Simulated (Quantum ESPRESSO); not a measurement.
Crystal: TiPbO3.

```
CELL_PARAMETERS angstrom
3.87955 0.00000 0.00000
0.00000 3.87955 0.00000
0.00000 0.00000 4.28589
ATOMIC_POSITIONS crystal
Pb 0.00000 0.00000 0.12359
Ti 0.50000 0.50000 0.58251
O 0.50000 0.50000 0.99578
O 0.50000 0.00000 0.49416
O 0.00000 0.50000 0.49416
```

The cell is a database's computed one.

```yaml
Program: Quantum ESPRESSO 7.5
Task: phonons
Functional: LDA
Potentials_or_basis: PseudoDojo 0.4.1 SR LDA standard
Cutoff: 1143 eV
Density_cutoff: 4572 eV
k_mesh: 4 × 4 × 4, shifted
Occupations: fermi-dirac, width 0.05 eV
Spin: no spin polarisation
Form_of_the_LDA_correlation: PW92
Mixing_beta: 0.5
Most_SCF_iterations: 120
SCF_threshold: 1e-09 Ry
```

The cell and the atoms were relaxed first, to 11.96 Å³/atom (a = 3.862 Å, b = 3.862 Å, c = 4.012 Å, α = 90.00°, β = 90.00°, γ = 90.00°), and the response was taken there.

The first run showed a gap, so the response started from a second, tighter run with fixed occupations.

Q: Which optical modes does the crystal have at the zone centre, and which show in infrared and Raman spectra?

A: The optical modes are 4E + 3A1 + B1. Infrared active: 4E + 3A1. Raman active: 4E + 3A1 + B1.

Optical modes at Γ, degenerate ones joined, polar ones without the macroscopic field:
```csv
cm⁻¹,components,symmetry,active in,"IR intensity, summed ((D/Å)²/amu)"
75,2,E,IR and Raman,46.77
134,1,A1,IR and Raman,9.57
189,2,E,IR and Raman,82.21
271,1,B1,Raman,0.00
273,2,E,IR and Raman,1.15
320,1,A1,IR and Raman,26.99
510,2,E,IR and Raman,32.67
608,1,A1,IR and Raman,25.62
```

Timing: the LDA phonon run behind this took 19 min (wall time) on one thread of Arm Neoverse V2. The host was shared, so the time is rough.
